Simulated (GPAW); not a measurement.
LiCl:

```xyz
2
Lattice="0.0000 2.5648 2.5648 2.5648 0.0000 2.5648 2.5648 2.5648 0.0000" Properties=species:S:1:pos:R:3 pbc="T T T"
Cl    2.5648    2.5648    2.5648
Li    0.0000    0.0000    0.0000
```

* Program: GPAW 26.7.0
* Task: relaxation of cell and atoms
* Functional: LDA
* Potentials or basis: the program's PAW data sets (release 1.2.1) made for this functional
* Cutoff: 800 eV
* Basis: pw
* k mesh: 9 × 9 × 9
* Occupations: fermi-dirac, width 0.05 eV
* Spin: no spin polarisation

At the start: pressure -2.8 GPa; volume 16.87 Å³/atom.

How do energy, volume and symmetry change on relaxing?

Over 7 steps the energy falls by 12.6 meV/atom and the volume is 15.59 Å³/atom (-7.6 %); space group Fm-3m (No. 225, to 0.05 Å).

The path:
```csv
step,energy change (eV),largest force (eV/Å),pressure (GPa),volume (Å³)
1,0.0000,0.0000,-2.84,33.74
2,-0.0026,0.0000,-2.71,33.59
3,-0.0073,0.0000,-2.46,33.30
4,-0.0131,0.0000,-2.07,32.88
5,-0.0188,0.0000,-1.56,32.37
6,-0.0232,0.0000,-0.92,31.79
7,-0.0252,0.0000,-0.17,31.17
```

Final structure:
```
Cl Li
1.0
     0.00000    2.49798    2.49798
     2.49798    0.00000    2.49798
     2.49798    2.49798    0.00000
Cl Li
1 1
Direct
  0.50000 0.50000 0.50000
  0.00000 0.00000 0.00000
```

Caveat: the real-space grid changes only in steps as the cell moves.

Time and hardware: the LDA cell relaxation behind this (2 atoms in its input) took 75 s on one thread of Intel Xeon Platinum 8259CL (Skylake/Cascade Lake). The host was shared, so the time is rough.
